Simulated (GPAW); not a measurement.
Crystal: CdSe (Cadmoselite).

```
Cd Se
1.0
     4.30000    0.00000    0.00000
    -2.15000    3.72391    0.00000
     0.00000    0.00000    7.02000
Cd Se
2 2
Direct
  0.66667 0.33333 0.50000
  0.33333 0.66667 0.00000
  0.66667 0.33333 0.88500
  0.33333 0.66667 0.38500
```

| Item | Value |
| --- | --- |
| Program | GPAW 26.7.0 |
| Task | relaxation of cell and atoms |
| Functional | PBEsol |
| Dispersion | D3(BJ) |
| Potentials or basis | PAW data sets generated in the run's folder for this functional |
| Cutoff | 600 eV |
| Basis | pw |
| k mesh | 5 × 5 × 3 |
| Occupations | fermi-dirac, width 0.05 eV |
| Spin | no spin polarisation |

At the start: pressure -1.7 GPa; volume 28.10 Å³/atom.

**Question.** How do energy, volume and symmetry change on relaxing?

**Answer.** Over 9 steps the energy falls by 9.9 meV/atom and the volume is 27.16 Å³/atom (-3.3 %); space group P6_3mc (No. 186, to 0.05 Å).

Step by step:
```csv
step,energy change (eV),largest force (eV/Å),pressure (GPa),volume (Å³)
1,0.0000,0.2696,-1.68,112.41
2,-0.0084,0.2387,-1.55,112.05
3,-0.0357,0.1313,-0.10,108.93
4,-0.0382,0.0189,-0.44,109.54
5,-0.0386,0.0228,-0.35,109.38
6,-0.0396,0.0095,0.00,108.69
7,-0.0397,0.0041,0.04,108.63
8,-0.0397,0.0112,0.03,108.64
9,-0.0397,0.0155,0.02,108.65
```

Final structure:
```
Cd Se
1.0
     4.25875    0.00000    0.00000
    -2.12937    3.68818    0.00000
     0.00000    0.00000    6.91740
Cd Se
2 2
Cartesian
  2.1294 1.2294 3.4863
  0.0000 2.4588 0.0276
  2.1294 1.2294 6.0943
  0.0000 2.4588 2.6356
```

Caveat: the real-space grid changes only in steps as the cell moves.

Run time: a run of the PBEsol+D3(BJ) cell relaxation behind this (4 atoms in its input) needed 1.8 min on one thread of Intel Xeon 6975P-C (Granite Rapids). The host was shared with other jobs.
